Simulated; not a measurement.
## Two runs on CaPb3

The cell is COD entry 5910096, as deposited and not checked against the literature; nothing was relaxed. It is an old determination, and later ones may differ.

First run: DFT, PBE, all-electron LAPW, scalar-relativistic.

Command: `dft run input.yaml --threads 1 --pin off --max-ram 4096MiB --backend cpu --events-out ev --progress --plain --runs-dir out` The run took 100 s on 1 thread of Arm Neoverse V2, on a shared host, peak memory 0.48 GiB.

```yaml
crystal:
  lattice:
    - [4.891, 0.0, 0.0]
    - [0.0, 4.891, 0.0]
    - [0.0, 0.0, 4.891]
  atoms:
    - { symbol: Ca, position: [0.0, 0.0, 0.0] }
    - { symbol: Pb, position: [0.0, 0.5, 0.5] }
    - { symbol: Pb, position: [0.5, 0.0, 0.5] }
    - { symbol: Pb, position: [0.5, 0.5, 0.0] }
kpoints:
  mp_grid: { grid: [7, 7, 7] }
  band_path:
    path:
      - [0.0, 0.0, 0.0]
      - [0.0, 0.5, 0.0]
      - [0.5, 0.5, 0.0]
      - [0.0, 0.0, 0.0]
      - [0.5, 0.5, 0.5]
      - [0.0, 0.5, 0.0]
      - [0.5, 0.5, 0.5]
      - [0.5, 0.5, 0.0]
    npoints: 14
scf:
  occupations: { method: fermi_dirac, width: 0.03 }
hamiltonian:
  xc: pbe
  pseudopotentials: { kind: all_electron, lapw: { basis_error: 0.001 } }
output:
  forces: true
  stress: true
  eigenvalues: true
  fatbands: true
  populations: true
  dos: { projected: true, de: 0.2, e_range: [-14, 8] }
```

Result: converged; pressure 1.93 GPa; no gap on the k mesh; 8 SCF iterations.

Spin–orbit coupling is left out, though it moves levels of the heavy atoms by tenths of an eV or more.

A second input differs as follows:

```diff
@@ -23,5 +23,6 @@
     npoints: 14
 scf:
-  occupations: { method: fermi_dirac, width: 0.03 }
+  occupations: { method: fixed }
+  max_iter: 80
 hamiltonian:
   xc: pbe
@@ -31,6 +32,4 @@
   stress: true
   eigenvalues: true
-  fatbands: true
   populations: true
-  dos: { projected: true, de: 0.2, e_range: [-14, 8] }
```

What is wrong with it, and what does the program do?

The fault is fixed occupations whatever the gap. The run converged; energy at zero smearing +16.7 meV/atom from the first run; pressure 1.84 GPa; no gap on the k mesh; 9 SCF iterations. Such numbers aren't properties of the crystal. The log ends:
```
--- Band table (eV; the first three rows and the last of 20) ---
  k-point 0: bands = ["-125.2221", "-125.2220", "-125.2220", "-114.2629", "-114.2629", "-114.2629", "-114.2600", "-114.2600", "-114.2600", "-114.2600", "-114.2600", "-114.2600", "-114.2529", "-114.2529", "-114.2529", "-114.2510", "-114.2510", "-114.2510", "-114.2414", "-114.2414", "-114.2414", "-114.2414", "-114.2414", "-114.2414", "-67.0727", "-67.0727", "-67.0727", "-67.0452", "-67.0452", "-67.0452", "-67.0451", "-67.0451", "-67.0451", "-27.2075", "-8.2359", "-8.2359", "-8.2359", "-2.7857", "-2.7857", "-2.7857", "-2.7680", "-2.6288", "-2.6288", "-2.5299", "-2.5299", "-2.5299", "-2.4691", "-2.4691", "-2.3536", "-2.3287", "-2.3287", "-2.3287", "3.1400", "7.6608", "7.6608", "11.7248", "11.7248", "11.7248", "16.1623", "16.4957", "16.4957", "16.4957", "16.7988", "16.7988", "16.9917", "16.9917", "16.9917", "18.7175", "18.7175", "18.7175", "22.3944"]
  k-point 1: bands = ["-125.2221", "-125.2220", "-125.2220", "-114.2629", "-114.2629", "-114.2629", "-114.2600", "-114.2600", "-114.2600", "-114.2600", "-114.2600", "-114.2600", "-114.2529", "-114.2529", "-114.2529", "-114.2510", "-114.2510", "-114.2510", "-114.2414", "-114.2414", "-114.2414", "-114.2414", "-114.2414", "-114.2414", "-67.0727", "-67.0727", "-67.0727", "-67.0453", "-67.0452", "-67.0452", "-67.0451", "-67.0451", "-67.0451", "-27.2074", "-8.2384", "-8.2362", "-8.2362", "-2.7823", "-2.7655", "-2.7655", "-2.7538", "-2.6259", "-2.6159", "-2.5334", "-2.5292", "-2.5292", "-2.4802", "-2.4688", "-2.3644", "-2.3524", "-2.3524", "-2.3287", "3.2641", "7.2168", "7.6986", "11.8357", "11.8357", "12.1076", "15.2723", "15.8026", "15.8026", "16.5496", "16.8554", "17.0014", "17.7621", "17.7621", "18.0566", "18.1117", "18.4436", "18.4436", "22.4509"]
  k-point 2: bands = ["-125.2221", "-125.2220", "-125.2220", "-114.2629", "-114.2629", "-114.2629", "-114.2600", "-114.2600", "-114.2600", "-114.2600", "-114.2600", "-114.2600", "-114.2529", "-114.2529", "-114.2529", "-114.2510", "-114.2510", "-114.2510", "-114.2414", "-114.2414", "-114.2414", "-114.2414", "-114.2414", "-114.2414", "-67.0727", "-67.0727", "-67.0727", "-67.0453", "-67.0452", "-67.0452", "-67.0451", "-67.0451", "-67.0451", "-27.2073", "-8.2440", "-8.2369", "-8.2369", "-2.7742", "-2.7163", "-2.7085", "-2.7085", "-2.6190", "-2.5816", "-2.5415", "-2.5284", "-2.5284", "-2.5114", "-2.4684", "-2.4162", "-2.4162", "-2.3938", "-2.3287", "3.6237", "6.3013", "7.7890", "12.1300", "12.1300", "12.8783", "14.2275", "15.0389", "15.0389", "16.4080", "17.0236", "17.3712", "17.7755", "17.7755", "17.8350", "18.9584", "18.9584", "19.2705", "21.8627"]
  k-point 19: bands = ["-125.2220", "-125.2220", "-125.2220", "-114.2629", "-114.2629", "-114.2629", "-114.2600", "-114.2600", "-114.2600", "-114.2600", "-114.2600", "-114.2600", "-114.2529", "-114.2529", "-114.2529", "-114.2510", "-114.2510", "-114.2510", "-114.2414", "-114.2414", "-114.2414", "-114.2414", "-114.2414", "-114.2414", "-67.0747", "-67.0716", "-67.0716", "-67.0462", "-67.0462", "-67.0462", "-67.0442", "-67.0442", "-67.0442", "-27.2069", "-8.2433", "-8.2427", "-8.2427", "-2.6941", "-2.6793", "-2.6793", "-2.6666", "-2.6475", "-2.6475", "-2.6342", "-2.5165", "-2.5020", "-2.5020", "-2.4943", "-2.4943", "-2.3701", "-2.3701", "-2.3547", "5.8456", "6.1682", "6.1682", "10.2765", "11.2138", "11.2449", "11.2449", "15.9210", "17.5671", "17.5671", "17.7414", "17.7414", "17.9328", "19.6647", "19.6647", "19.9116", "20.3806", "20.3806", "23.2205"]
--- Löwdin populations: 4 sites ---
  site symbol       q [e]
     0     Ca     18.3458
     1     Pb     82.4302
     2     Pb     82.4302
     3     Pb     82.4302
  spilling = 0.001367 (of n_electrons = 266.000000)
```
